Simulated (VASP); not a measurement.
# Can a plain input be trusted? Density of states, 6 materials

Plain means here: the program's defaults in the DOS step but for cutoff and precision. The error is the difference from a run with the tightest settings of the same material.

| Material | Functional | Tolerance | Density of states by 0.5 eV bins: error | Centre of the states within 12 eV below the valence top: error (eV) | States at the Fermi level: error | Worst error over its tolerance |
|---|---|---|---|---|---|---|
| Al (Fm-3m) | LDA | density of states by 0.5 eV bins within 8 %; centre of the states within 12 eV below the valence top within 0.03 eV; states at the Fermi level within 8 % | 179 % | 0.375 | 1.8 % | 22 |
| Cr (Im-3m) | PBEsol | density of states by 0.5 eV bins within 8 %; centre of the states within 12 eV below the valence top within 0.03 eV; states at the Fermi level within 8 % | 20 % | 0.026 | 17 % | 2.5 |
| Pb (C2/m) | revPBE | density of states by 0.5 eV bins within 8 %; centre of the states within 12 eV below the valence top within 0.03 eV; states at the Fermi level within 8 % | 46 % | 0.023 | 66 % | 8.3 |
| Co (P-3m1) | LDA | density of states by 0.5 eV bins within 8 %; centre of the states within 12 eV below the valence top within 0.03 eV; states at the Fermi level within 8 % | 12 % | 0.054 | 19 % | 2.3 |
| Ni₃Al (Pm-3m) | PBEsol | density of states by 0.5 eV bins within 20 %; centre of the states within 12 eV below the valence top within 0.1 eV; states at the Fermi level within 20 % | 11 % | 0.04 | 23 % | 1.2 |
| Os (Fm-3m) | LDA | density of states by 0.5 eV bins within 8 %; centre of the states within 12 eV below the valence top within 0.03 eV; states at the Fermi level within 8 % | 68 % | 0.283 | 68 % | 9.4 |

6 of the 6 plain inputs miss the tolerance; the largest miss is Al (Fm-3m), at 22 times it.

## A tuned input: Al (Fm-3m), density of states

LDA; PAW potentials Al (LDA set).

INCAR.step1:
```
SYSTEM = Al
GGA      = CA             ! functional
ISMEAR   = 1              ! smearing method
SIGMA    = 0.1            ! smearing width, eV
LWAVE    = .False.        ! write WAVECAR
LCHARG   = .True.         ! write CHGCAR
NBANDS   = 16             ! bands
PREC     = Normal         ! precision mode
LASPH    = .True.         ! aspherical terms in the spheres
LREAL    = .False.        ! projectors in reciprocal space
ALGO     = Normal         ! electronic algorithm
EDIFF    = 0.001          ! SCF threshold, eV
NELM     = 120            ! most SCF steps
GGA_COMPAT= .False.      
ENCUT    = 190            ! plane-wave cutoff, eV
```

INCAR.step2, as INCAR.step1 but for:
```
- ISMEAR = 1
- SIGMA = 0.1
- LCHARG = .True.
+ ISMEAR = -5
+ LCHARG = .False.
+ NEDOS = 301
+ LORBIT = 11
+ EMIN = -6.3321
+ EMAX = 15.6679
+ ICHARG = 11
```

KPOINTS.step1:
```
k-points
0
Gamma
  13 13 13
```

KPOINTS.step2:
```
Automatic mesh
0
Gamma
  23 23 23
  0 0 0
```

POSCAR:
```
Al
1.0
    0.0000000000      2.0248050000      2.0248050000
    2.0248050000      0.0000000000      2.0248050000
    2.0248050000      2.0248050000      0.0000000000
Al
1
Direct
    0.0000000000      0.0000000000      0.0000000000
```

Commands (each step's output is kept before the next begins):
```
cat potpaw_LDA.64/Al/POTCAR > POTCAR
cp INCAR.step1 INCAR
cp KPOINTS.step1 KPOINTS
mpirun -np 1 vasp_std > vasp.out
cp INCAR.step2 INCAR
cp KPOINTS.step2 KPOINTS
mpirun -np 1 vasp_std > vasp.out
```

Wall-clock times: revPBE relaxation (2 atoms), 5.8 min on 8 MPI ranks; LDA relaxation (3 runs), 4.4 to 20 min each on 1 to 8 MPI ranks; PBEsol relaxation (2 runs), 17 to 21 min each on 2 MPI ranks. They ran on various AMD EPYC and Intel Xeon processors. Each time covers all that its run computed. The hosts were shared with other jobs, which can slow a run.
